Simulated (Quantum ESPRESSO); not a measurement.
# In2Au under changes of volume

One of the cells (22.907 Å³/atom); the others are scaled copies at fixed shape and fractional positions:

```
Au In
1.0
     0.00000    3.25100    3.25100
     3.25100    0.00000    3.25100
     3.25100    3.25100    0.00000
Au In
1 2
Cartesian
  0.0000 0.0000 0.0000
  4.8765 4.8765 4.8765
  1.6255 1.6255 1.6255
```

* Program: Quantum ESPRESSO 7.5
* Functional: LDA
* Potentials or basis: GBRV 1.5 LDA
* Cutoff: 762 eV
* Density cutoff: 6095 eV
* k mesh: 7 × 7 × 7
* Occupations: fermi-dirac, width 0.05 eV
* Spin: no spin polarisation

```tsv
volume (Å³/atom)	energy over the lowest point (meV/atom)	pressure (GPa)
21.532	10.83	3.7
21.990	2.94	1.8
22.448	0.00	0.2
22.907	0.87	-1.2
23.365	5.22	-2.4
23.823	12.83	-3.5
24.281	?	?
```

Question: What does the run at 24.281 Å³/atom give?

Answer: Energy over the lowest point 23.56 meV/atom; pressure -4.6 GPa.

Worked out: A Birch-Murnaghan fit of order 3 (a polynomial in V^(-2/3)) to the other rows has its minimum at 22.56 Å³/atom with B0 = V·E''(V) = 67 GPa and B' = 5.9. It gives 22.96 meV/atom at 24.281 Å³/atom, against the run's 23.56, and -dE/dV = -4.0 GPa, against -4.6.

Energies are extrapolated to zero smearing.

Cost: 7 timed runs behind this (LDA single point; inputs of 3 atoms) took 28 to 30 s of wall time each (median 29 s), on 2 MPI ranks of Arm Neoverse V2. Launch command: `OMP_NUM_THREADS=1 mpirun -n 2 pw.x -nk 2 -in pw.in > pw.out`. The hosts were shared with other jobs.
